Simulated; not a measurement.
**SnAs: experiment and calculation**

**Experimental background.**

From “SnAs: a 4K weak type-II superconductor with non-trivial band topology”, 2021, arxiv:2109.10527, for a powder of SnAs: lattice constant a 5.721 ± 0.001 Å.

The results are compared with them further down.

Method: DFT r2SCAN, scalar-relativistic, plane waves, PAW.

Settings: cutoff 500 eV, Γ-centred mesh 12×12×12 on the computed 2-atom cell, Gaussian smearing of 0.10 eV; no spin polarisation.

Relaxed structure, symmetry kept:

```cif
data_structure
_symmetry_space_group_name_H-M 'Fm-3m'
_symmetry_Int_Tables_number 225
_cell_length_a 5.7485
_cell_length_b 5.7485
_cell_length_c 5.7485
_cell_angle_alpha 90.000
_cell_angle_beta 90.000
_cell_angle_gamma 90.000
_cell_volume 189.96
loop_
_atom_site_label
_atom_site_type_symbol
_atom_site_symmetry_multiplicity
_atom_site_Wyckoff_symbol
_atom_site_fract_x
_atom_site_fract_y
_atom_site_fract_z
_atom_site_occupancy
Sn1 Sn 4 a 0.00000 0.00000 0.00000 1
As1 As 4 b 0.50000 0.00000 0.00000 1
```

```json
{"Space group": "Fm-3m (No. 225)", "Volume per atom": "23.75 Å³", "Formation energy from the elements' standard states (uncorrected)": "-0.052 eV/atom", "Generalised Kohn–Sham band gap": "none (metal)", "Density of states at the Fermi level": "0.64 states/eV per cell", "Löwdin character within 0.5 eV of the Fermi level": "As 4p 44 %, Sn 5p 29 %, Sn 5s 21 %", "Bulk modulus": "72 GPa", "Its pressure derivative": "4.8", "Bader charges (e)": "Sn (1 in the cell) 0.74, As (1 in the cell) -0.74"}
```

Against the measured lattice constant a of SnAs, 5.721 Å (powder; the paper above), the calculated 5.749 Å is off by +0.5 %. 3 values of this kind are on record (5.721 to 5.72513 Å); this one was drawn at random among those near their median, those with a stated uncertainty first. The calculation is for 0 K without zero-point motion.

Cost: 11 of the runs behind this (inputs of 2 atoms) needed 8.2 to 98 s of wall time each (median 23 s), on 1 to 4 threads of AMD EPYC (Zen 3) or Intel Xeon Platinum 8375C (Ice Lake), where recorded. For example: r2SCAN cell relaxation, 8.2 s on 4 threads; r2SCAN single point (8 runs), 18 to 98 s each on one thread. Launch command of the longest: `dft run input.yaml --threads 1 --pin off --max-ram 2560MiB --backend cpu --events-out ev --progress --plain --runs-dir out`. This isn't a like-for-like benchmark. Some hosts were shared, and the program was a development build.
